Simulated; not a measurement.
The calculation used DFT PBE, scalar-relativistic, plane waves, PAW. Settings: cutoff 420 eV, Γ-centred meshes spaced at most about 0.3 Å⁻¹, and about 0.25 Å⁻¹ or finer for metals (2π included), Gaussian smearing. No spin polarisation.

Temperature and zero-point effects are left out.

Two forms of GaGeTe were relaxed alike.

A.

```
CELL_PARAMETERS angstrom
3.76276 0.00000 0.00000
0.00000 3.76276 0.00000
0.00000 0.00000 5.65381
ATOMIC_POSITIONS crystal
Ga 0.00000 0.00000 0.00000
Ge 0.50000 0.50000 0.00000
Te 0.50000 0.50000 0.50000
```

B.

```
CELL_PARAMETERS angstrom
4.13337 0.00000 0.00000
0.00000 4.13337 0.00000
0.00000 0.00000 5.95923
ATOMIC_POSITIONS crystal
Ga 0.50000 0.50000 0.50000
Ge 0.00000 0.00000 0.00000
Te 0.50000 0.50000 0.00000
```

**Question.** Which arrangement of the elements on these sites is preferred, and by what margin?

**Answer.** A is lower, by 218 meV/atom. The two share one framework of sites and differ in which element sits where. A has space group P4/mmm (No. 123), 26.7 Å³/atom and no gap on its mesh; B has space group P4/mmm (No. 123), 33.9 Å³/atom and no gap. Counting Ge or Te atoms around Ga (for each partner element, those within 1.25 times its shortest distance or 1.15 times the sum of covalent radii, where it is the nearest in units of that sum or under 1.3), A has Ga 4 and B has Ga 2. The denser one is the lower, and pressure would at first widen the difference. Even the lower one lies +0.20 eV/atom against the reference forms of the elements (uncorrected), so neither is stable at this level. Both come from invented guesses. The lowest form computed isn't among them: it has space group R-3m (No. 166), 30.6 Å³/atom, is reached from a Materials Project cell and lies 0.45 eV/atom below the best shown.

These runs have no spin–orbit coupling, which can matter for Te. In P4/mmm at 26.7 Å³/atom, P4/mmm at 33.9 Å³/atom an odd number of electrons in the primitive cell allows no gap without spin; a larger cell or a magnetic state could open one.
